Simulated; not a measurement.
# SnPd3, settings compared

Run with:

```bash
dft run input.yaml --threads 1 --pin off --max-ram 2560MiB --backend cpu --events-out ev --progress --plain --runs-dir out
```

The input file (plane waves):

```yaml
crystal:
  lattice:
    - [3.99452155, 0.0, 0.0]
    - [0.0, 3.99452155, 0.0]
    - [0.0, 0.0, 3.99452155]
  atoms:
    - { symbol: Pd, position: [0.5, 0.5, 0.0] }
    - { symbol: Pd, position: [0.0, 0.5, 0.5] }
    - { symbol: Pd, position: [0.5, 0.0, 0.5] }
    - { symbol: Sn, position: [0.0, 0.0, 0.0] }
  symmetry: { tolerance: 0.0003 }
kpoints:
  mp_grid: { grid: [5, 5, 5], shift: [0, 0, 0] }
magnetization:
  spin_polarized: false
scf:
  occupations: { method: fermi_dirac }
hamiltonian:
  pseudopotentials: { kind: paw }
  xc: pbe
basis:
  ecutwfc: 420
output:
  forces: true
  stress: true
  eigenvalues: true
```

Origin of the cell: a database entry, scaled a little.

The smearing width isn't typed, so it takes its default of 0.1 eV.

Output of this run (shortened):

```
Pseudopotentials: kind: paw
Pseudopotential: Pd, paw, valence charge 18, recommended cutoff 420 eV (normal), Pd.paw
Pseudopotential: Sn, paw, valence charge 14, recommended cutoff 420 eV (normal), Sn.paw
Functional definition: PBE
  exchange = pbe_x(kappa = kappa, mu = beta*pi^2/3)
  correlation = pbe_c(beta = beta)
Crystal: 4 atoms, lattice volume = 63.737 Å³
Basis set: ecut = 420 eV, 1237 PW (Γ), exchange–correlation on 54×54×54 points (8 copies of the dense FFT grid, shifted against one another)
Bands: 41, of which v1, the nominal top of the filled ones, is band 34 counted from 1 (33 counted from 0)
Symmetry: 48 space group operations
Space group: Pm-3m (ITA 221), of the structure as read, at distance tolerance 1.2e-3 Å
k-points: 10 of 125
[… 4 lines left out …]
Initial density: superposition of atomic densities (neutral atoms: chi_scale 0, normalization atom), corrected by the library's trained network
Functional: x = pbe(κ = 0.804, μ = 0.219515), c = pbe(β = 0.066725)
SCF iter   1: F=—  HF=-26944.738886 eV  Δρ=2.13e-3  dr2=8.71e-4  defer=2
SCF iter   2: F=—  HF=-26944.740005 eV  Δρ=1.14e-3  dr2=3.00e-4  defer=2
SCF iter   3: F=—  HF=-26944.740275 eV  Δρ=1.61e-4  dr2=1.86e-5  defer=2
SCF iter   4: F=—  HF=-26944.740299 eV  Δρ=4.81e-5  dr2=9.70e-7  defer=2
SCF iter   5: F=-26944.740299 eV  HF=-26944.740299 eV  Δρ=1.17e-5  dr2=8.85e-8  defer=2
SCF iter   6: F=-26944.740299 eV  HF=-26944.740299 eV  Δρ=3.12e-6  dr2=3.15e-9
SCF 1 converged in 6 iterations: F = -26944.740299 eV  dr2 = 3.15e-9
SCF converged after 6 iterations
Free energy (F): -26944.740299 eV
Harris-Foulkes:  -26944.740299 eV  (|F-HF|=4.26e-10)
Internal energy: -26944.690593 eV  (E = F + TS)
E sigma→0 (E₀):  -26944.715446 eV
Entropy (-TS):   -0.049706 eV (-12.427 meV/atom)
Fermi energy:    18.814351 eV
--- Per-component energies (eV) ---
  E_band       = -443.940115
  E_kinetic    = 1734.746665
  E_local      = -6117.548691  (includes V_loc(G=0)·N_el)
  E_nonlocal   = 620.795255
  E_hartree    = 2701.834507
  E_xc         = -890.313529
  E_vxc        = -733.715214  (∫ρ·V_xc dr)
  E_paw        = -15392.406637  (= ΣΔE_a)
  E_vpaw       = -1351.890879  (= ΣTr[D̂ρ^β])
  E_aug_tail   = 0.000671  (compensation charges beyond the density's cutoff)
  E_ewald      = -9601.798834
  E_smearing   = -0.049706  (= −TS)
  Σ components = -26944.740299   (vs F -26944.740299, Δ=0.00e0)
--- Forces (eV/Å), atoms counted from 1 ---
  atom   1  Pd     0.000000     0.000000     0.000000
  atom   2  Pd     0.000000     0.000000    -0.000000
  atom   3  Pd     0.000000    -0.000000     0.000000
  atom   4  Sn    -0.000000     0.000000    -0.000000
  max |Σ_I F_I| component: 0.0 eV/Å
--- Stress (GPa, compression-positive) ---
        5.560511      -0.000000      -0.000000
       -0.000000       5.560511       0.000000
       -0.000000       0.000000       5.560511
  P = ⅓ Tr σ = 5.5605 GPa (55.605 kbar)
```

The same input was run again with these changes:

1. `hamiltonian.pseudopotentials` { kind: paw } → { kind: nc, accuracy: standard }; `basis.ecutwfc` 420 → "550 eV"
2. `kpoints.mp_grid.grid` [5, 5, 5] → [6, 6, 6]; `scf.occupations.width` default → 0.005
3. `scf.occupations.method` fermi_dirac → methfessel_paxton; `scf.occupations.width` default → 0.005; `scf.convergence.dr2_threshold` default → 0.0001
4. `scf.occupations.width` default → 0.2; `crystal.symmetry` { tolerance: 0.0003 } → { detect: false }; `hamiltonian.hubbard` default → { sites: [{ species: Pd, l: d, u_eff: 6.0 }], double_counting: fll }

```csv
run,end,SCF iterations,P (GPa),max force component (eV/Å),gap on mesh (eV),moment (μB),ΔE(σ→0) (meV/atom)
base,converged,6,5.56,0.000,none,–,0
1,converged,10,3.24,0.000,none,–,–
2,converged,6,5.60,0.000,none,–,-2.52
3,converged,5,5.67,0.000,none,–,3.16
4,converged,9,7.64,0.000,–,–,–
```

Energies are compared only where functional, datasets, charge and starting cell are the same.

Not properties of the system: run 3 (too coarse or loose: `scf.convergence.dr2_threshold` = 0.0001), run 4 (too coarse or loose: `scf.occupations.width` = 0.2).

Caveats of the base run: the k mesh is coarse if the cell is a metal.

Run 1: the cutoff lies below the datasets' advice.
Run 3: the SCF threshold is loose for forces.
Run 4: wide smearing.

The base run took 1.8 s of wall time on 1 CPU thread(s) of a shared host, from the program's own first density.
